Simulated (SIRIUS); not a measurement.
# Cu: equation of state with LDA

Crystal: Cu.

```
Cu
1.0
     0.00000    1.80750    1.80750
     1.80750    0.00000    1.80750
     1.80750    1.80750    0.00000
Cu
1
Cartesian
  0.0000 0.0000 0.0000
```

```yaml
Program: SIRIUS 7.12.0
Task: equation of state
Functional: LDA
Potentials_or_basis: all-electron FP-LAPW
Cutoff: 194 eV
Basis: apw+lo standard
k_mesh: 13 × 13 × 13
Occupations: fermi-dirac, width 0.05 eV
Spin: no spin polarisation
Muffin_tin_radii: Cu 2.33 bohr
Basis_cutoff_gk_cutoff: 3.78 1/bohr
Cutoff_of_density_and_potential_pw_cutoff: 20 1/bohr
lmax_of_the_basis: 10
lmax_of_density_and_potential: 8
Valence_relativity: iora
Core_states: Cu 1s2s2p
Local_orbitals_radial_functions: Cu 13
Smallest_sphere_radius_times_basis_cutoff: 8.81
```

```json
{
 "Equilibrium volume": "10.88 Å³/atom (rough: see the caveat)",
 "Bulk modulus": "199 GPa (rough)"
}
```

Energy against volume, from the lowest point:
| volume (Å³/atom) | energy (meV/atom) |
| --- | --- |
| 11.102 | 0.00 |
| 11.338 | 8.12 |
| 11.574 | 21.26 |
| 11.810 | 38.32 |
| 12.047 | 59.11 |
| 12.283 | 83.14 |
| 12.519 | 109.61 |

All runs of the series together: 110 s on 1 thread of Arm Neoverse V2, with other jobs on the host.

Caveat: the minimum lies near or beyond the end of the volumes run.
